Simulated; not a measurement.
YbAs:

```
Yb As
1.0
     0.00000    2.84900    2.84900
     2.84900    0.00000    2.84900
     2.84900    2.84900    0.00000
Yb As
1 1
Direct
  0.00000 0.00000 0.00000
  0.50000 0.50000 0.50000
```

```yaml
Program: an electronic-structure code
Task: relaxation of cell and atoms
Functional: revPBE
Potentials_or_basis: built-in PAW
Cutoff: "420 eV (not typed: the program's choice for these potentials)"
k_mesh: 8 × 8 × 8
Occupations: fermi-dirac, width 0.05 eV
Spin: collinear spin, ferromagnetic start
Starting_moments: "[1.0, 0.0] μB"
```

At the start: volume 23.12 Å³/atom.

Question: How do energy, volume and symmetry change on relaxing?

Answer: It ends after 5 steps and the volume is 25.20 Å³/atom (+9.0 %); space group Fm-3m (No. 225, to 0.05 Å); moment 0.00 μB per cell.

The path:
```tsv
step	energy change (eV)	largest force (eV/Å)	volume (Å³)
1	0.0000	0.0000	46.25
2	-0.0398	0.0000	53.22
3	-0.0643	0.0000	50.73
4	-0.0647	0.0000	50.39
5	-0.0653	0.0000	50.39
```

Final structure:
```xyz
2
Lattice="0.0000 2.9317 2.9317 2.9317 0.0000 2.9317 2.9317 2.9317 0.0000" Properties=species:S:1:pos:R:3 pbc="T T T"
Yb    0.0000    0.0000    0.0000
As    2.9317    2.9317    2.9317
```

Caveat: the plane-wave basis is chosen anew once the cell has moved, so the energies of steps on either side of that aren't comparable; without U or exact exchange the f levels are misplaced, which can close gaps and shift moments and volumes; the PAW data sets come from PBE, with cores solved anew for the run's functional, which leaves a small shift of forces and pressure; the starting moments weren't kept.

Run time: the revPBE cell relaxation behind this (2 atoms in its input) needed 16 s (wall time) on 2 threads of AMD EPYC 7R43 (Zen 3), with a peak memory of 0.44 GiB. Launch command: `dft run input.yaml --threads 2 --pin off --max-ram 5632MiB --backend cpu --events-out ev --progress --plain --runs-dir out`. The host was shared, and the program was a development build.
